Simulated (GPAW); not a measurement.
# Au (Fm-3m) in GPAW: notebook

The runs below take Au through equation of state, with r2SCAN+D4, PBE.

All numbers are computed with GPAW 26.7.0; they aren't measurements. Logs are shortened: lines on timing, memory, paths and dates and some standing lists are left out, and cuts for length are marked. The log counts tension as positive stress, the text compression.

### Step 1. The crystal as given

It takes space group Fm-3m (No. 225, cubic). The conventional cell has a = 4.070 Å, b = 4.070 Å, c = 4.070 Å, α = 90.00°, β = 90.00°, γ = 90.00°. Au (site symmetry m-3m) has 12 Au at 2.88 Å as nearest neighbours.

### Step 2. Equation of state, r2SCAN+D4

Input file run.py:

```python
import spglib
from ase import Atoms
from ase.calculators.mixing import SumCalculator
from ase.eos import EquationOfState
from ase.io import Trajectory, read
from ase.units import GPa
from dftd4.ase import DFTD4
from gpaw import GPAW, PW

atoms = read('Au.cif')
cell, positions, numbers = spglib.find_primitive(
    (atoms.cell[:], atoms.get_scaled_positions(), atoms.numbers), symprec=1e-4)
atoms = Atoms(numbers, cell=cell, scaled_positions=positions, pbc=True)

traj = Trajectory('eos.traj', 'w')
volumes, energies = [], []
for x in [0.94, 0.96, 0.98, 1.0, 1.02, 1.04, 1.06]:
    a = atoms.copy()
    a.set_cell(atoms.cell * x**(1 / 3), scale_atoms=True)
    calc = GPAW(mode=PW(600),
                xc='MGGA_X_R2SCAN+MGGA_C_R2SCAN',
                kpts={'size': (11, 11, 11), 'gamma': True},
                occupations={'name': 'fermi-dirac', 'width': 0.05},
                nbands=14,
                convergence={'density': 1e-05, 'energy': 1e-05},
                maxiter=150,
                txt=f'eos-{x:.2f}.txt')
    a.calc = SumCalculator([calc, DFTD4(method='r2scan')])
    energies.append(a.get_potential_energy())
    volumes.append(a.get_volume())
    p = -a.get_stress()[:3].mean() / GPa
    calc.write(f'eos-{x:.2f}.gpw')
    traj.write(a)
    print(f'{x:.2f} {volumes[-1]:10.4f} A^3 {energies[-1]:14.6f} eV {p:9.3f} GPa', flush=True)

v0, e0, B = EquationOfState(volumes, energies, eos='birchmurnaghan').fit()
print(f'V0 = {v0:.4f} A^3, E0 = {e0:.6f} eV, B0 = {B / GPa:.2f} GPa')
```

Input file Au.cif:

```cif
data_Au
_cell_length_a 4.07000000
_cell_length_b 4.07000000
_cell_length_c 4.07000000
_cell_angle_alpha 90.00000000
_cell_angle_beta 90.00000000
_cell_angle_gamma 90.00000000
_space_group_name_H-M_alt 'Fm-3m'
_space_group_name_Hall '-F 4 2 3'
_space_group_IT_number 225
loop_
_space_group_symop_operation_xyz
'x,y,z'
'-x,-y,-z'
'-y,x,z'
'y,-x,-z'
'-x,-y,z'
'x,y,-z'
'y,-x,z'
'-y,x,-z'
'x,-y,-z'
'-x,y,z'
'-y,-x,-z'
'y,x,z'
'-x,y,-z'
'x,-y,z'
'y,x,-z'
'-y,-x,z'
'z,x,y'
'-z,-x,-y'
'z,-y,x'
'-z,y,-x'
'z,-x,-y'
'-z,x,y'
'z,y,-x'
'-z,-y,x'
'-z,x,-y'
'z,-x,y'
'-z,-y,-x'
'z,y,x'
'-z,-x,y'
'z,x,-y'
'-z,y,x'
'z,-y,-x'
'y,z,x'
'-y,-z,-x'
'x,z,-y'
'-x,-z,y'
'-y,z,-x'
'y,-z,x'
'-x,z,y'
'x,-z,-y'
'-y,-z,x'
'y,z,-x'
'-x,-z,-y'
'x,z,y'
'y,-z,-x'
'-y,z,x'
'x,-z,y'
'-x,z,-y'
'x,y+1/2,z+1/2'
'-x,-y+1/2,-z+1/2'
'-y,x+1/2,z+1/2'
[... 62 lines left out ...]
'-z+1/2,-x,-y+1/2'
'z+1/2,-y,x+1/2'
'-z+1/2,y,-x+1/2'
'z+1/2,-x,-y+1/2'
'-z+1/2,x,y+1/2'
'z+1/2,y,-x+1/2'
'-z+1/2,-y,x+1/2'
'-z+1/2,x,-y+1/2'
'z+1/2,-x,y+1/2'
'-z+1/2,-y,-x+1/2'
'z+1/2,y,x+1/2'
'-z+1/2,-x,y+1/2'
'z+1/2,x,-y+1/2'
'-z+1/2,y,x+1/2'
'z+1/2,-y,-x+1/2'
'y+1/2,z,x+1/2'
'-y+1/2,-z,-x+1/2'
'x+1/2,z,-y+1/2'
'-x+1/2,-z,y+1/2'
'-y+1/2,z,-x+1/2'
'y+1/2,-z,x+1/2'
'-x+1/2,z,y+1/2'
'x+1/2,-z,-y+1/2'
'-y+1/2,-z,x+1/2'
'y+1/2,z,-x+1/2'
'-x+1/2,-z,-y+1/2'
'x+1/2,z,y+1/2'
'y+1/2,-z,-x+1/2'
'-y+1/2,z,x+1/2'
'x+1/2,-z,y+1/2'
'-x+1/2,z,-y+1/2'
'x+1/2,y+1/2,z'
'-x+1/2,-y+1/2,-z'
'-y+1/2,x+1/2,z'
'y+1/2,-x+1/2,-z'
'-x+1/2,-y+1/2,z'
'x+1/2,y+1/2,-z'
'y+1/2,-x+1/2,z'
'-y+1/2,x+1/2,-z'
'x+1/2,-y+1/2,-z'
'-x+1/2,y+1/2,z'
'-y+1/2,-x+1/2,-z'
'y+1/2,x+1/2,z'
'-x+1/2,y+1/2,-z'
'x+1/2,-y+1/2,z'
'y+1/2,x+1/2,-z'
'-y+1/2,-x+1/2,z'
'z+1/2,x+1/2,y'
'-z+1/2,-x+1/2,-y'
'z+1/2,-y+1/2,x'
'-z+1/2,y+1/2,-x'
'z+1/2,-x+1/2,-y'
'-z+1/2,x+1/2,y'
'z+1/2,y+1/2,-x'
'-z+1/2,-y+1/2,x'
'-z+1/2,x+1/2,-y'
'z+1/2,-x+1/2,y'
'-z+1/2,-y+1/2,-x'
'z+1/2,y+1/2,x'
'-z+1/2,-x+1/2,y'
'z+1/2,x+1/2,-y'
'-z+1/2,y+1/2,x'
'z+1/2,-y+1/2,-x'
'y+1/2,z+1/2,x'
'-y+1/2,-z+1/2,-x'
'x+1/2,z+1/2,-y'
'-x+1/2,-z+1/2,y'
'-y+1/2,z+1/2,-x'
'y+1/2,-z+1/2,x'
'-x+1/2,z+1/2,y'
'x+1/2,-z+1/2,-y'
'-y+1/2,-z+1/2,x'
'y+1/2,z+1/2,-x'
'-x+1/2,-z+1/2,-y'
'x+1/2,z+1/2,y'
'y+1/2,-z+1/2,-x'
'-y+1/2,z+1/2,x'
'x+1/2,-z+1/2,y'
'-x+1/2,z+1/2,-y'
loop_
_atom_site_label
_atom_site_type_symbol
_atom_site_symmetry_multiplicity
_atom_site_Wyckoff_symbol
_atom_site_fract_x
_atom_site_fract_y
_atom_site_fract_z
_atom_site_occupancy
Au1 Au 4 a 0.0000000000 0.0000000000 0.0000000000 1
```

Potentials or basis: GPAW PAW data sets (gpaw-data 1.2.1), pw.

Run with:

```
> OMP_NUM_THREADS=1 python run.py
```

Output:

```text
__  _  _
 | _ |_)|_||  |
 |__||  | ||/\| - 26.7.0

Input parameters:
  mode=PW(ecut=600.0),
  convergence={'density': 1e-05, 'energy': 1e-05},
  kpts=MonkhorstPack(size=(11, 11, 11), gamma=True),
  maxiter=150,
  nbands=14,
  occupations=Occupations(name='fermi-dirac', width=0.05),
  xc=XC(name='MGGA_X_R2SCAN+MGGA_C_R2SCAN')

Diagonalizing LCAO Hamiltonian
Converting LCAO to pw mode

       Au

Atoms  # Å, Bohr magnetons
|   | symbol |        x |        y |        z |    initial magnetic moments |
|---|--------|----------|----------|----------|-----------------------------|
| 0 |     Au | 0.000000 | 0.000000 | 0.000000 | ( 0.0000,  0.0000,  0.0000) |

Unit cell  # Å
| periodic |        x |        y |        z |  lengths |    angles |
|----------|----------|----------|----------|----------|-----------|
|      yes | 0.000000 | 2.007497 | 2.007497 | 2.839029 | 60.000000 |
|      yes | 2.007497 | 0.000000 | 2.007497 | 2.839029 | 60.000000 |
|      yes | 2.007497 | 2.007497 | 0.000000 | 2.839029 | 60.000000 |

Number of symmetries: 48
Symmetry operations  # r_c * U_cc + t_c -> r_c
|    | kind |            matrix            |
|----|------|------------------------------|
|  0 |  σ   |  1, 0, 0,  1, 0,-1,  1,-1, 0 |
|  1 |  C2  |  1, 0, 0,  1,-1, 0,  1, 0,-1 |
|  2 |  E   |  1, 0, 0,  0, 1, 0,  0, 0, 1 |
|  3 |  σ   |  1, 0, 0,  0, 0, 1,  0, 1, 0 |
|  4 |  C4  |  1, 0,-1,  1, 0, 0,  1,-1, 0 |
|  5 |  S6  |  1, 0,-1,  1,-1, 0,  1, 0, 0 |
|  6 |  σ   |  1, 0,-1,  0, 1,-1,  0, 0,-1 |
|  7 |  C3  |  1, 0,-1,  0, 0,-1,  0, 1,-1 |
|  8 |  S6  |  1,-1, 0,  1, 0, 0,  1, 0,-1 |
|  9 |  C4  |  1,-1, 0,  1, 0,-1,  1, 0, 0 |
| 10 |  C3  |  1,-1, 0,  0,-1, 1,  0,-1, 0 |
| 11 |  σ   |  1,-1, 0,  0,-1, 0,  0,-1, 1 |
| 12 |  σ   |  0, 1, 0,  1, 0, 0,  0, 0, 1 |
| 13 |  C4  |  0, 1, 0,  0, 1,-1, -1, 1, 0 |
| 14 |  C3  |  0, 1, 0,  0, 0, 1,  1, 0, 0 |
| 15 |  S6  |  0, 1, 0, -1, 1, 0,  0, 1,-1 |
| 16 |  C2  |  0, 1,-1,  1, 0,-1,  0, 0,-1 |
| 17 |  σ   |  0, 1,-1,  0, 1, 0, -1, 1, 0 |
| 18 |  S4  |  0, 1,-1,  0, 0,-1,  1, 0,-1 |
| 19 |  C4  |  0, 1,-1, -1, 1, 0,  0, 1, 0 |
| 20 |  C3  |  0, 0, 1,  1, 0, 0,  0, 1, 0 |
| 21 |  σ   |  0, 0, 1,  0, 1, 0,  1, 0, 0 |
| 22 |  S6  |  0, 0, 1,  0,-1, 1, -1, 0, 1 |
| 23 |  C4  |  0, 0, 1, -1, 0, 1,  0,-1, 1 |
| 24 |  S4  |  0, 0,-1,  1, 0,-1,  0, 1,-1 |
| 25 |  C3  |  0, 0,-1,  0, 1,-1,  1, 0,-1 |
| 26 |  C2  |  0, 0,-1,  0,-1, 0, -1, 0, 0 |
| 27 |  S6  |  0, 0,-1, -1, 0, 0,  0,-1, 0 |
| 28 |  S4  |  0,-1, 1,  1,-1, 0,  0,-1, 0 |
| 29 |  C4  |  0,-1, 1,  0, 0, 1, -1, 0, 1 |
| 30 |  C2  |  0,-1, 1,  0,-1, 0,  1,-1, 0 |
| 31 |  σ   |  0,-1, 1, -1, 0, 1,  0, 0, 1 |
| 32 |  C3  |  0,-1, 0,  1,-1, 0,  0,-1, 1 |
| 33 |  S6  |  0,-1, 0,  0, 0,-1, -1, 0, 0 |
| 34 |  S4  |  0,-1, 0,  0,-1, 1,  1,-1, 0 |
| 35 |  C2  |  0,-1, 0, -1, 0, 0,  0, 0,-1 |
| 36 |  C2  | -1, 1, 0,  0, 1, 0,  0, 1,-1 |
| 37 |  S6  | -1, 1, 0,  0, 1,-1,  0, 1, 0 |
| 38 |  S4  | -1, 1, 0, -1, 0, 1, -1, 0, 0 |
| 39 |  C3  | -1, 1, 0, -1, 0, 0, -1, 0, 1 |
| 40 |  S6  | -1, 0, 1,  0, 0, 1,  0,-1, 1 |
| 41 |  C2  | -1, 0, 1,  0,-1, 1,  0, 0, 1 |
| 42 |  C3  | -1, 0, 1, -1, 1, 0, -1, 0, 0 |
| 43 |  S4  | -1, 0, 1, -1, 0, 0, -1, 1, 0 |
| 44 |  C2  | -1, 0, 0,  0, 0,-1,  0,-1, 0 |
| 45 |  i   | -1, 0, 0,  0,-1, 0,  0, 0,-1 |
| 46 |  σ   | -1, 0, 0, -1, 1, 0, -1, 0, 1 |
| 47 |  C2  | -1, 0, 0, -1, 0, 1, -1, 1, 0 |

BZ-sampling:
  Number of BZ points: 1331
  Number of IBZ points: 56

  Monkhorst-Pack size: [11, 11, 11]
  Monkhorst-Pack shift: [0, 0, 0]

K-points  # in reciprocal-cell coordinates
|     |                                coordinates |     weight |
|-----|--------------------------------------------|------------|
|   0 | (  0.00000000,   0.00000000,   0.00000000) | 0.00075131 |
|   1 | (  0.09090909,   0.09090909,   0.00000000) | 0.00450789 |
|   2 | (  0.09090909,   0.09090909,   0.09090909) | 0.00601052 |
|   3 | (  0.18181818,   0.09090909,   0.09090909) | 0.00901578 |
|   4 | (  0.18181818,   0.18181818,   0.00000000) | 0.00450789 |
|   5 | (  0.18181818,   0.18181818,   0.09090909) | 0.01803156 |
|   6 | (  0.18181818,   0.18181818,   0.18181818) | 0.00601052 |
|   7 | (  0.27272727,   0.18181818,   0.09090909) | 0.01803156 |
|   8 | (  0.27272727,   0.18181818,   0.18181818) | 0.01803156 |
|   9 | (  0.27272727,   0.27272727,   0.00000000) | 0.00450789 |
| ... |                                            |            |
|  55 | (  0.45454545,   0.45454545,   0.45454545) | 0.00601052 |

Plane wave coefficients: 556
Cutoff: 600.0 eV

Spin-components: 1 (collinear spins)
Bands:           14
Projectors:      6
Spin-degeneracy: 2
Datatype:        complex128

Parallelization:
  kpt:    1
  domain: 1
  band:   1

Density:
  Valence electrons: 11.0
  Components: 1
  Grid points: [18 18 18]
  Charge: 0.0  # |e|

Potential:
  Grid points: [18 18 18]

species:
  Au:
    name:    Gold
    Z:       79.0
    valence: 11
    core:    68
    charge:  0.0  # [|e|]
    compensation charges:
      type: gauss
      rc: 0.42  # [Å]
      lmax: 2
    cutoffs:
      filter: 2.33  # [Å]
      core: 2.81  # [Å]
    projectors
    | kind |    occ | energy [eV] | rcut [Å] |
    |------|--------|-------------|----------|
    |   6s |  1.000 |      -5.728 |    1.323 |
    |   6p |  0.000 |      -0.775 |    1.323 |
    |   5d | 10.000 |      -6.891 |    1.323 |
    |    s |        |      21.484 |    1.323 |
    |    p |        |      26.436 |    1.323 |
    |    d |        |      20.321 |    1.323 |

    Using partial waves for Au as LCAO basis

Reference energy: -516598.271109  # eV

eigensolver:
  PPCG
  Converge bands: occupied
  niter=2

density mixing:
  MSR1-Mixer
  Pratt-step length: 0.05
  Maximum mixing coefficient: 0.75
  Old densities: 10
  SVD Regularization: 0.005
  Good broyden scale: 1.0
  Trust region scale: 1.0
  Backstep threshold: 4.0
  History deletion threshold: 6.0
  Fourier metric: weight=20.0, sigma=0.015

occupation numbers:
  Fermi-Dirac:
    width: 0.0500  # eV

poisson solver:
  ecut: 4800.0  # eV

xc functional:
  name: MGGA_X_R2SCAN+MGGA_C_R2SCAN with 2 nearest neighbor stencil

convergence criteria:
- Maximum integral of absolute [dens]ity change: 1e-05 electrons / valence electron
- Maximum [total energy] change in last 3 cyles: 1e-05 eV / valence electron
- Maximum integral of absolute [eigenst]ate change: 4e-08 eV^2 / valence electron
maximum number of iterations: 150

SCF iterations
|iter     | |      energy | eigst |  dens |
|---------|-|-------------|-------|-------|
|iter:   1| |  -20.166237 | -0.43 |       |
|iter:   2| |  -19.234430 | -1.42 | -1.15 |
|iter:   3| |  -19.199185 | -3.09 | -1.30 |
|iter:   4| |  -19.170210 | -2.90 | -1.44 |
|iter:   5| |  -19.167453 | -2.89 | -1.75 |
|iter:   6| |  -19.168625 | -3.67 | -2.36 |
|iter:   7| |  -19.168937 | -4.02 | -2.56 |
|iter:   8| |  -19.168885 | -5.69 | -2.99 |
|iter:   9| |  -19.168886c| -6.45 | -3.71 |
|iter:  10| |  -19.168886c| -6.68 | -4.05 |
|iter:  11| |  -19.168886c| -7.69c| -4.72 |
|iter:  12| |  -19.168886c| -8.39c| -5.53c|

Converged in 12 steps
Energy contributions relative to reference atoms: (reference = -516598.271109)

Energy contributions:
  Kinetic:          15.579619
  Coulomb:         -14.820598
  Zero:              0.142994
  External:          0.000000
  Xc:              -20.070262
  Entropy:          -0.001277
  Spinorbit:         0.000000
  ----------------------------
  Free energy:     -19.169525
  Extrapolated:    -19.168886

dipole moment: (-13.650328, -13.650328, -13.650328)  # |e|*Ang

Fermi level: 10.774
Eigenvalues  # (at kpt = [0.000, 0.000, 0.000])
| band index |      eig [eV] | occ [0-2] |
|------------|---------------|-----------|
|          0 |         0.073 |     2.000 |
|          1 |         5.466 |     2.000 |
|          2 |         5.466 |     2.000 |
|          3 |         5.466 |     2.000 |
|          4 |         7.143 |     2.000 |
|          5 |         7.143 |     2.000 |
|          6 |        27.279 |     0.000 |
|          7 |        31.509 |     0.000 |
|          8 |        31.509 |     0.000 |
|          9 |        31.509 |     0.000 |
|         10 |        35.977 |     0.000 |
|         11 |        40.754 |     0.000 |
|         12 |        40.754 |     0.000 |
|         13 |        40.754 |     0.000 |

No gap
No difference between direct/indirect transitions

Stress tensor  # eV/Ang^3
|         x |         y |         z |
|-----------|-----------|-----------|
| -0.123807 | -0.000000 |  0.000000 |
| -0.000000 | -0.123807 |  0.000000 |
|  0.000000 |  0.000000 | -0.123807 |

# Writing to eos-0.96.gpw (mode='')
```

It took 2.8 min on 1 thread of AMD EPYC 9R14 (Zen 4), shared host; peak memory 0.76 GiB.

What came out:

| Quantity | Value |
| --- | --- |
| Equilibrium volume | 17.62 Å³/atom (rough: see the caveat) |
| Bulk modulus | 162 GPa (rough) |

Energy against volume, from the lowest point:
```tsv
volume (Å³/atom)	energy (meV/atom)
15.843	116.36
16.181	72.54
16.518	40.42
16.855	18.45
17.192	5.35
17.529	0.00
17.866	1.45
```

Caveat: with these Cu and Au data sets, volumes or pressures lay over 1.5 % or 2 GPa off other programs in two to four cells of ten; the PAW data sets were made with another functional, which shifts forces and pressure a little.

(Part 1 of 2 ends here.)
